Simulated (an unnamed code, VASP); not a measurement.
**Fe32N (interstitial N in bcc Fe, hop from an octahedral to the next octahedral site): VASP beside the unnamed code**

Aim: how closely do two programs agree when they are given the same cell, functional and k mesh? The unnamed-code run is a path of several images between two structures; VASP solves one of them, and the two are compared there.

Method: plane waves, with VASP 6.6.1 beside it; PBE, in the unnamed code.

## Step 1: Starting point

The cell holds 33 atoms: 32 Fe and 1 N. Cell: a = 8.016 Å, b = 8.016 Å, c = 8.016 Å, α = 60.0°, β = 60.0°, γ = 60.0°. It derives from Fe (Fe (Im-3m)). Nearest the centre at fractional (0.375, 0.375, 0.625): N33 at 0.00 Å, Fe29 at 1.74 Å, Fe7 at 1.74 Å, Fe8 at 1.97 Å, Fe22 at 1.97 Å, Fe14 at 1.97 Å, Fe4 at 1.97 Å, Fe15 at 3.17 Å.

## Step 2: unnamed code: path of images, PBE

The unnamed code runs on its default PAW (the set named soft_2) files.

With cell and atoms fixed, the geometry can't cause a difference; cores, projectors, grids and the points listed under the comparison can.

Input file input.yaml:

```yaml
crystal:
  lattice:
    - [0.0, 5.66797, 5.66797]
    - [5.66797, 0.0, 5.66797]
    - [5.66797, 5.66797, 0.0]
  atoms:
    - { symbol: Fe, position: [-0.003885431, -0.003885431, 0.003885431], spin: 2.3 }
    - { symbol: Fe, position: [0.121152304, 0.121152304, 0.13355681], spin: 2.3 }
    - { symbol: Fe, position: [0.252212306, 0.252212306, 0.247787694], spin: 2.3 }
    - { symbol: Fe, position: [0.375, 0.375, 0.378962758], spin: 2.3 }
    - { symbol: Fe, position: [-0.002212306, -0.002212306, 0.502212306], spin: 2.3 }
    - { symbol: Fe, position: [0.121152304, 0.121152304, 0.624138583], spin: 2.3 }
    - { symbol: Fe, position: [0.221402707, 0.221402707, 0.778597293], spin: 2.3 }
    - { symbol: Fe, position: [0.375, 0.375, 0.871037242], spin: 2.3 }
    - { symbol: Fe, position: [-0.000951949, 0.499098167, 0.000951949], spin: 2.3 }
    - { symbol: Fe, position: [0.126024912, 0.623975088, 0.125], spin: 2.3 }
    - { symbol: Fe, position: [0.250901833, 0.750951949, 0.249048051], spin: 2.3 }
    - { symbol: Fe, position: [0.374138583, 0.88355681, 0.371152304], spin: 2.3 }
    - { symbol: Fe, position: [-0.000951949, 0.499098167, 0.500901833], spin: 2.3 }
    - { symbol: Fe, position: [0.128962758, 0.621037242, 0.625], spin: 2.3 }
    - { symbol: Fe, position: [0.250901833, 0.750951949, 0.749098167], spin: 2.3 }
    - { symbol: Fe, position: [0.375861417, 0.86644319, 0.878847696], spin: 2.3 }
    - { symbol: Fe, position: [0.499098167, -0.000951949, 0.000951949], spin: 2.3 }
    - { symbol: Fe, position: [0.623975088, 0.126024912, 0.125], spin: 2.3 }
    - { symbol: Fe, position: [0.750951949, 0.250901833, 0.249048051], spin: 2.3 }
    - { symbol: Fe, position: [0.88355681, 0.374138583, 0.371152304], spin: 2.3 }
    - { symbol: Fe, position: [0.499098167, -0.000951949, 0.500901833], spin: 2.3 }
    - { symbol: Fe, position: [0.621037242, 0.128962758, 0.625], spin: 2.3 }
    - { symbol: Fe, position: [0.750951949, 0.250901833, 0.749098167], spin: 2.3 }
    - { symbol: Fe, position: [0.86644319, 0.375861417, 0.878847696], spin: 2.3 }
    - { symbol: Fe, position: [0.497787694, 0.497787694, 0.002212306], spin: 2.3 }
    - { symbol: Fe, position: [0.628847696, 0.628847696, 0.11644319], spin: 2.3 }
    - { symbol: Fe, position: [0.753885431, 0.753885431, 0.246114569], spin: 2.3 }
    - { symbol: Fe, position: [0.875, 0.875, 0.376024912], spin: 2.3 }
    - { symbol: Fe, position: [0.528597293, 0.528597293, 0.471402707], spin: 2.3 }
    - { symbol: Fe, position: [0.628847696, 0.628847696, 0.625861417], spin: 2.3 }
    - { symbol: Fe, position: [0.752212306, 0.752212306, 0.747787694], spin: 2.3 }
    - { symbol: Fe, position: [0.875, 0.875, 0.873975088], spin: 2.3 }
    - { symbol: "N", position: [0.375, 0.375, 0.625] }
basis:
  ecutwfc: 420
  xc_grid: 2
hamiltonian:
  xc: pbe
kpoints:
  mp_grid: { grid: [2, 2, 2] }
magnetization:
  spin_polarized: true
scf:
  occupations: { method: methfessel_paxton, width: 0.1 }
  max_iter: 120
output:
  forces: true
neb:
  images: 3
  f_tol: 0.04
  climbing: true
  initial_path: idpp
  max_iterations: 45
  order_check: false
  final_atoms:
    - { symbol: Fe, position: [0.002206454, 0.0003508, 0.000258114] }
    - { symbol: Fe, position: [0.128393902, 0.123138503, 0.123045817] }
    - { symbol: Fe, position: [0.250320221, 0.246503114, 0.246410427] }
    - { symbol: Fe, position: [0.404778883, 0.346753523, 0.346660836] }
    - { symbol: Fe, position: [-0.002666081, 0.008907557, 0.499396729] }
    - { symbol: Fe, position: [0.127083461, 0.1243989, 0.624356258] }
    - { symbol: Fe, position: [0.251181606, 0.254313588, 0.746295326] }
    - { symbol: Fe, position: [0.375279751, 0.376252655, 0.876210014] }
    - { symbol: Fe, position: [-0.002666081, 0.499489416, 0.008814871] }
    - { symbol: Fe, position: [0.127083461, 0.624448945, 0.124306213] }
    - { symbol: Fe, position: [0.251181606, 0.746388013, 0.254220901] }
    - { symbol: Fe, position: [0.375279751, 0.876302701, 0.376159969] }
    - { symbol: Fe, position: [0.005144393, 0.5003508, 0.500258114] }
    - { symbol: Fe, position: [0.097584329, 0.653948077, 0.653855391] }
    - { symbol: Fe, position: [0.25204299, 0.754198487, 0.7541058] }
    - { symbol: Fe, position: [0.373969309, 0.877563097, 0.87747041] }
    - { symbol: Fe, position: [0.500156758, 0.0003508, 0.000258114] }
    - { symbol: Fe, position: [0.630066915, 0.121465491, 0.121372804] }
    - { symbol: Fe, position: [0.759738363, 0.246503114, 0.246410427] }
    - { symbol: Fe, position: [0.873969309, 0.377563097, 0.37747041] }
    - { symbol: Fe, position: [0.505029292, -0.008205957, 0.501119498] }
    - { symbol: Fe, position: [0.627133506, 0.1243989, 0.624356258] }
    - { symbol: Fe, position: [0.751181606, 0.251375648, 0.749233266] }
    - { symbol: Fe, position: [0.875229705, 0.376252655, 0.876210014] }
    - { symbol: Fe, position: [0.505029292, 0.501212184, -0.008298643] }
    - { symbol: Fe, position: [0.627133506, 0.624448945, 0.124306213] }
    - { symbol: Fe, position: [0.751181606, 0.749325952, 0.251282962] }
    - { symbol: Fe, position: [0.875229705, 0.876302701, 0.376159969] }
    - { symbol: Fe, position: [0.497218818, 0.5003508, 0.500258114] }
    - { symbol: Fe, position: [0.628393902, 0.623138503, 0.623045817] }
    - { symbol: Fe, position: [0.742624849, 0.754198487, 0.7541058] }
    - { symbol: Fe, position: [0.872296296, 0.879236109, 0.879143423] }
    - { symbol: "N", position: [0.251181606, 0.5003508, 0.500258114] }
```

Started as:

```bash
$ dft run input.yaml --threads 4 --pin off --max-ram 14131MiB --backend cpu --events-out ev --progress --plain --runs-dir out
```

Numbers of over 12 decimals in the logs are rounded to 6 here.

The log of the run:

```text
Warning: neb: disabling space-group detection — the band's intermediate images generally break the endpoint symmetry, so no spatial operation reduces the k-mesh or symmetrises the density, except that a semilocal band can use its path's symmetry ahead of convergence; time reversal is kept, so that k and −k are solved as one point where they differ and the mesh holds both, and exact exchange and, on two spinor compone [...]
Engine: dft, aarch64-unknown-linux-gnu
Pseudopotentials: kind: paw
Pseudopotential: Fe, paw, valence charge 16, recommended cutoff 420 eV (normal), Fe.paw
Pseudopotential: N, paw, valence charge 5, recommended cutoff 420 eV (normal), N.paw
Functional definition: PBE
  parameter kappa = 0.804
  parameter beta = 0.066725
  exchange = pbe_x(kappa = kappa, mu = beta*pi^2/3)
  correlation = pbe_c(beta = beta)
parallel-image band execution: 3 concurrent image workers
NEB image 0
Crystal: 33 atoms, lattice volume = 364.177 Å³
Basis set: ecut = 420 eV, 7119 PW (Γ), exchange–correlation on 108×108×108 points (8 copies of the dense FFT grid, shifted against one another)
Bands: 355, of which v1, the nominal top of the filled ones, is band 259 counted from 1 (258 counted from 0)
Symmetry: 1 space group operations
k-points: 8
Non-local potential: Fe, projectors of the file, l = 0: 3, l = 1: 2, l = 2: 3, l = 3: 1
Non-local potential: N, projectors of the file, l = 0: 2, l = 1: 2, l = 2: 1
PAW form: soft (Blöchl's): semilocal exchange-correlation on the pseudo side does not see the compensation charge
PAW one-centre angular grid: Fe, 590 points (default); XC on 64 Gauss nodes
PAW one-centre angular grid: N, 110 points (default); XC on 64 Gauss nodes
Initial density: superposition of atomic densities (chi_scale 0.1, normalization cell, long waves kept (reshape's long-wave potential 0.26 eV rms))
Starting moments: Σ|m| = 73.6 μB on 32 of 33 sites
Initial wavefunctions: pseudopotential atomic-orbital guess
Functional: x = pbe(κ = 0.804, μ = 0.219515), c = pbe(β = 0.066725)
SCF iter   1: F=—  HF=-143764.391802 eV  |F-HF|=—  |Δ(HF+E_count)|=         —  Δρ=9.56e-2 (↑9.56e-2 ↓8.44e-2)  dr2=2.24e2  dr2_m=2.34e0  M=67.936 μB ∫|m|=68.382 μB  β_m=0.30  ethr=3.10e-3  ⟨swp⟩=4.8  Hψ=16757  notcnv=0  defer=207
preconditioner: auto → Kerker (q_TF=auto, 2.892 Å⁻¹)  [metal: Δε(μ)=0.011 eV  Ē_g=7.441 eV  σ=0.100 eV  W_gap=0.09  n_scr=168 (ndim 8)  ℏωp=31.4 eV  f_vac=0.000  D(μ)=27.45/eV (n_scr^D=330)]
spin=Collinear: Kerker preconditioning applied to the charge; magnetization (m = ρ↑ − ρ↓) channel mixes plain (no charge-response kernel on spin).
SCF iter   2: F=—  HF=-143770.051274 eV  |F-HF|=—  |Δ(HF+E_count)|=    5.66e0  S|Δr|=    0.00e0  Δρ=1.64e-1 (↑9.88e-2 ↓1.64e-1)  dr2=2.41e2  dr2_m=6.93e0  M=62.437 μB ∫|m|=63.294 μB  β_m=0.30  ethr=3.10e-3  ⟨swp⟩=3.0  Hψ=12013  notcnv=0  defer=829
SCF iter   3: F=—  HF=-143759.833360 eV  |F-HF|=—  |Δ(HF+E_count)|=    1.02e1  S|Δr|=    0.00e0  Δρ=4.81e-2 (↑2.61e-2 ↓4.81e-2)  dr2=3.61e1  dr2_m=2.03e0  M=68.807 μB ∫|m|=69.982 μB  β_m=1.00  ethr=3.10e-3  ⟨swp⟩=3.0  Hψ=10779  notcnv=0  defer=839
SCF iter   4: F=—  HF=-143758.230382 eV  |F-HF|=—  |Δ(HF+E_count)|=    1.60e0  S|Δr|=    0.00e0  Δρ=2.18e-2 (↑2.02e-2 ↓2.18e-2)  dr2=7.44e0  dr2_m=3.82e-1  M=69.177 μB ∫|m|=71.768 μB  β_m=1.00  ethr=3.10e-3  ⟨swp⟩=3.2  Hψ=10172  notcnv=0  defer=830
SCF iter   5: F=—  HF=-143758.372382 eV  |F-HF|=—  |Δ(HF+E_count)|=   1.42e-1  S|Δr|=    0.00e0  Δρ=9.54e-3 (↑9.54e-3 ↓9.20e-3)  dr2=1.77e0  dr2_m=7.73e-2  M=69.245 μB ∫|m|=72.319 μB  β_m=0.30  ethr=1.44e-3  ⟨swp⟩=2.1  Hψ=7015  notcnv=0  defer=827
SCF iter   6: F=—  HF=-143758.716675 eV  |F-HF|=—  |Δ(HF+E_count)|=   3.44e-1  S|Δr|=    0.00e0  Δρ=1.03e-2 (↑5.02e-3 ↓1.03e-2)  dr2=6.74e-1  dr2_m=7.64e-2  M=69.360 μB ∫|m|=72.474 μB  β_m=0.30  ethr=3.43e-4  ⟨swp⟩=2.6  Hψ=8601  notcnv=0  defer=827
SCF iter   7: F=—  HF=-143758.926083 eV  |F-HF|=—  |Δ(HF+E_count)|=   2.09e-1  S|Δr|=    0.00e0  Δρ=7.37e-3 (↑6.15e-3 ↓7.37e-3)  dr2=4.83e-1  dr2_m=5.22e-2  M=69.438 μB ∫|m|=72.680 μB  β_m=0.30  ethr=1.30e-4  ⟨swp⟩=2.0  Hψ=7203  notcnv=0  defer=827
SCF iter   8: F=—  HF=-143759.014380 eV  |F-HF|=—  |Δ(HF+E_count)|=   8.83e-2  S|Δr|=    0.00e0  Δρ=5.02e-3 (↑5.02e-3 ↓3.86e-3)  dr2=8.59e-2  dr2_m=4.54e-2  M=69.588 μB ∫|m|=72.924 μB  β_m=0.30  ethr=9.34e-5  ⟨swp⟩=2.0  Hψ=5743  notcnv=0  defer=827
Mixer restart at iter 8: flushing history
[...]
k-point 7 ↓: bands = [... 255 lower, 20.2800, 20.3478, 20.3590, 20.3799, 20.3830, 20.4177, 20.4187, 20.4973, ... 92 higher]
this run last wrote the band of iteration 7 to <dir>
--- NEB band (5 images, 7 band iterations, 493 SCF iterations, 206 more in tests of the images' electronic states and relaxations of end points) ---
  forward barrier  = 0.702890 eV
  backward barrier = 0.702890 eV
  lagrangian_above_aufbau_ev (what the smearing adds, to first order; not taken off the barriers): saddle image +0.010272 eV, end points -0.000585 and -0.000585 eV
  climbing image's point = of an order that was not read
  energies are F+E_penalty+E_count in eV, relative to image 0
  image     s (Å)  Δ vs image 0  max|band force component| (eV/Å)     M (μB)  M_abs (μB)
      0    0.0000      0.000000                                 —   +70.1650     73.8714
      1    0.4034      0.355535                          1.860e-2   +69.6646     73.3780
  *   2    0.8069      0.702890                          3.706e-2   +67.8140     71.6742
      3    1.2129      0.359489                          2.382e-2   +69.6596     73.3732
      4    1.6190      0.000000                                 —   +70.1650     73.8716
  climbing-image geometry (image 2):
  cell:  # Å, volume = 364.1771 Å³
    - [0.0, 5.66797, 5.66797]
    - [5.66797, 0.0, 5.66797]
    - [5.66797, 5.66797, 0.0]
  atoms:
    - { symbol: Fe, position: [-0.000851784, -0.00217407, 0.00251128] }
    - { symbol: Fe, position: [0.124107, 0.121379, 0.130333] }
    - { symbol: Fe, position: [0.250614, 0.248741, 0.246361] }
    - { symbol: Fe, position: [0.391679, 0.358990, 0.356087] }
    - { symbol: Fe, position: [-0.00320522, 0.00533904, 0.500156] }
    - { symbol: Fe, position: [0.124160, 0.122647, 0.624634] }
    - { symbol: Fe, position: [0.234267, 0.231045, 0.769347] }
    - { symbol: Fe, position: [0.375445, 0.375364, 0.872414] }
    - { symbol: Fe, position: [-0.00197103, 0.499693, 0.00449913] }
    - { symbol: Fe, position: [0.127564, 0.623164, 0.125853] }
    - { symbol: Fe, position: [0.250692, 0.747400, 0.252927] }
    - { symbol: Fe, position: [0.375092, 0.879577, 0.373795] }
    - { symbol: Fe, position: [0.00318213, 0.500011, 0.500320] }
    - { symbol: Fe, position: [0.106523, 0.644152, 0.641281] }
    - { symbol: Fe, position: [0.251048, 0.752708, 0.751463] }
    - { symbol: Fe, position: [0.375520, 0.869998, 0.878928] }
    - { symbol: Fe, position: [0.498627, 0.000891211, -0.000578788] }
    - { symbol: Fe, position: [0.626969, 0.123826, 0.122744] }
    - { symbol: Fe, position: [0.754982, 0.248816, 0.247544] }
    - { symbol: Fe, position: [0.880819, 0.375173, 0.373714] }
    - { symbol: Fe, position: [0.501945, -0.0042624, 0.500605] }
    - { symbol: Fe, position: [0.622880, 0.127923, 0.624948] }
    - { symbol: Fe, position: [0.749882, 0.252234, 0.748095] }
    - { symbol: Fe, position: [0.871141, 0.375697, 0.877646] }
    - { symbol: Fe, position: [0.502017, 0.500141, -0.0050587] }
    - { symbol: Fe, position: [0.628170, 0.626530, 0.120719] }
    - { symbol: Fe, position: [0.752919, 0.751525, 0.248785] }
    - { symbol: Fe, position: [0.876295, 0.874440, 0.377148] }
    - { symbol: Fe, position: [0.519866, 0.516562, 0.483835] }
    - { symbol: Fe, position: [0.629414, 0.626584, 0.625156] }
    - { symbol: Fe, position: [0.745436, 0.753939, 0.751563] }
    - { symbol: Fe, position: [0.873249, 0.877526, 0.876471] }
    - { symbol: N, position: [0.313520, 0.437710, 0.562515] }
```

It took 62 min on 4 threads of Arm Neoverse V2, shared host; peak memory 7.4 GiB.

The column dr2 measures how far the density is from self-consistency, as an energy; F and HF (Harris–Foulkes) agree once it is small.

## Step 3: VASP: single point, PBE, pair 1

The same cell, functional, mesh and smearing now go to VASP, with its own data sets.

Lines of VASP's logs that name or quote its potential files are left out.

Input file INCAR:

```
SYSTEM = Fe32N
PREC = Accurate
ENCUT = 520
EDIFF = 1E-06
NELM = 200
ISMEAR = 1
SIGMA = 0.1
LREAL = Auto
ALGO = Normal
GGA = PE
NBANDS = 196
ISPIN = 2
MAGMOM = 2.28 2.14 2.14 1.39 2.14 2.28 1.4 2.37 2.28 2.28 2.37 2.28 2.37 1.39 2.28 2.14 2.28 2.28 2.28 2.14 2.28 2.37 2.27 2.28 2.14 2.28 2.28 2.27 1.39 2.14 2.14 2.28 -0.09
LASPH = .TRUE.
LMAXMIX = 4
LORBIT = 11
LWAVE = .FALSE.
LCHARG = .FALSE.
ISIF = 2
GGA_COMPAT = .FALSE.
KPAR = 4
```

Input file POSCAR:

```
Fe32N
1.0
    0.0000000000      5.6679700047      5.6679700047
    5.6679700047      0.0000000000      5.6679700047
    5.6679700047      5.6679700047      0.0000000000
Fe N
32 1
Direct
    0.9961145701      0.9961145701      0.0038854299
    0.1211522819      0.1211522819      0.1335568994
    0.2522123439      0.2522123439      0.2477876557
    0.3750000438      0.3750000438      0.3789626618
    0.9977876559      0.9977876559      0.5022123437
    0.1211522819      0.1211522819      0.6241385358
    0.2214027242      0.2214027242      0.7785972749
    0.3750000438      0.3750000438      0.8710372489
    0.9990480719      0.4990981776      0.0009519281
    0.1260250141      0.6239750734      0.1249999558
    0.2509018218      0.7509519275      0.2490480717
    0.3741385361      0.8835568988      0.3711522817
    0.9990480719      0.4990981776      0.5009018216
    0.1289627502      0.6210373374      0.6249999554
    0.2509018218      0.7509519275      0.7490981774
    0.3758614633      0.8664430997      0.8788477172
    0.4990981776      0.9990480719      0.0009519281
    0.6239750734      0.1260250141      0.1249999558
    0.7509519275      0.2509018218      0.2490480717
    0.8835568988      0.3741385361      0.3711522817
    0.4990981776      0.9990480719      0.5009018216
    0.6210373374      0.1289627502      0.6249999554
    0.7509519275      0.2509018218      0.7490981774
    0.8664430997      0.3758614633      0.8788477172
    0.4977876555      0.4977876555      0.0022123441
    0.6288477174      0.6288477174      0.1164431003
    0.7538854292      0.7538854292      0.2461145699
    0.8750000434      0.8750000434      0.3760249257
    0.5285972751      0.5285972751      0.4714027240
    0.6288477174      0.6288477174      0.6258614631
    0.7522123435      0.7522123435      0.7477876553
    0.8750000434      0.8750000434      0.8739749850
    0.3750000438      0.3750000438      0.6249999554
```

Input file KPOINTS:

```
Automatic mesh
0
Gamma
2 2 2
0 0 0
```

The projector-augmented-wave data sets are Fe and N (PBE family, release 64).

Started as:

```bash
$ mpirun -np 4 vasp_std
```

The log of the run:

```text
[banner, memory and clock lines left out]
running    4 mpi-ranks, on    1 nodes
[...]
LDA part: xc-table for (Slater+PW92), standard interpolation
 POSCAR, INCAR and KPOINTS ok, starting setup
[...]
entering main loop
       N       E                     dE             d eps       ncg     rms          rms(c)
DAV:   1     0.251103249259E+04    0.25110E+04   -0.10248E+05  6272   0.176E+03
DAV:   2     0.274879645329E+02   -0.24835E+04   -0.23502E+04  6272   0.388E+02
DAV:   3    -0.280940721516E+03   -0.30843E+03   -0.23842E+03  6488   0.177E+02
DAV:   4    -0.305848771269E+03   -0.24908E+02   -0.23154E+02  8460   0.514E+01
[...]
DAV:  28    -0.271788744526E+03   -0.15948E-05   -0.70444E-06  7248   0.311E-02    0.229E-02
DAV:  29    -0.271788741807E+03    0.27187E-05   -0.42910E-06  6244   0.290E-02    0.872E-03
DAV:  30    -0.271788741348E+03    0.45920E-06   -0.86071E-07  3300   0.127E-02
   1 F= -.27178874E+03 E0= -.27179271E+03  d E =0.118964E-01  mag=    70.3877
```

From OUTCAR (step 3):

```text
  Total        8.2968178      8.2974298     16.7129071      0.0003556      0.0001030      0.0001477
  in kB       36.5013988     36.5040916     73.5275264      0.0015643      0.0004530      0.0006497
  external PRESSURE =      48.8443389 kB  Pullay stress =       0.0000000 kB

 POSITION                                       TOTAL-FORCE (eV/Angst)
 -----------------------------------------------------------------------------------
      5.66797      5.66797     11.29190         0.000378      0.000009     -0.039025
      1.44368      1.44368      1.37337         0.003233      0.003045      0.011250
      2.83399      2.83399      2.85906        -0.000314      0.000000     -0.003067
      4.27344      4.27344      4.25098        -0.058415     -0.058111      0.000032
      8.50196      8.50196     11.31086        -0.000173     -0.000219      0.002953
      4.22429      4.22429      1.37337        -0.003195     -0.003067      0.011113
      5.66797      5.66797      2.50981         0.000161      0.000143     -0.273942
      7.06250      7.06250      4.25098         0.058289      0.058313      0.000034
      2.83427      5.66797      8.49145         0.014435      0.000044      0.008487
      4.24517      1.42280      4.25098         0.001730     -0.002018      0.000018
      5.66797      2.83370      5.67848         0.000315     -0.014827     -0.008509
      7.11165      4.22429      7.12858         0.003197     -0.003048     -0.011176
      5.66797      8.50167      8.49145         0.000311     -0.014828      0.008481
      7.06250      4.27344      4.25098         0.058507     -0.058223      0.000027
[...]
-----------------------------------------------------------------------------------
    total drift:                               -0.000062      0.000105     -0.000010

  FREE ENERGIE OF THE ION-ELECTRON SYSTEM (eV)
  ---------------------------------------------------
  free  energy   TOTEN  =      -271.7887413477 eV

  energy  without entropy=     -271.8006377060  energy(sigma->0) =     -271.79270680

 magnetization (x)
# of ion       s       p       d       tot
------------------------------------------
    1       -0.010  -0.061   2.356   2.284
    2       -0.016  -0.054   2.252   2.182
    3       -0.011  -0.056   2.308   2.241
    4       -0.013  -0.038   2.179   2.128
    5       -0.011  -0.056   2.308   2.241
    6       -0.016  -0.054   2.252   2.182
    7       -0.017  -0.054   1.694   1.623
    8       -0.013  -0.038   2.179   2.128
    9       -0.013  -0.052   2.412   2.347
   10       -0.016  -0.057   2.272   2.199
   11       -0.013  -0.052   2.412   2.347
   12       -0.016  -0.054   2.252   2.182
   13       -0.013  -0.052   2.412   2.347
[...]
--------------------------------------------------
tot         -0.448  -1.767  72.453  70.237

[... 1 further part left out ...]
```

The run ends at a pressure of 4.88 GPa, with forces up to 0.27 eV/Å.

[end of part 1 of 2]

[Lines on the potential files, build, host, timing and source positions are cut from VASP's logs without a mark.]

[Logs are printed without paths, hosts, clocks, repeated set-up lines and the standing remarks that a program may print on its own settings, such as how far it seeks lower states.]

[Hosts, paths, dates, database ids (printed as entryN), source tags and the programs' standing remarks are cut or masked in the printed files.]

[VASP runs that did not converge can be left out without a line of their own.]
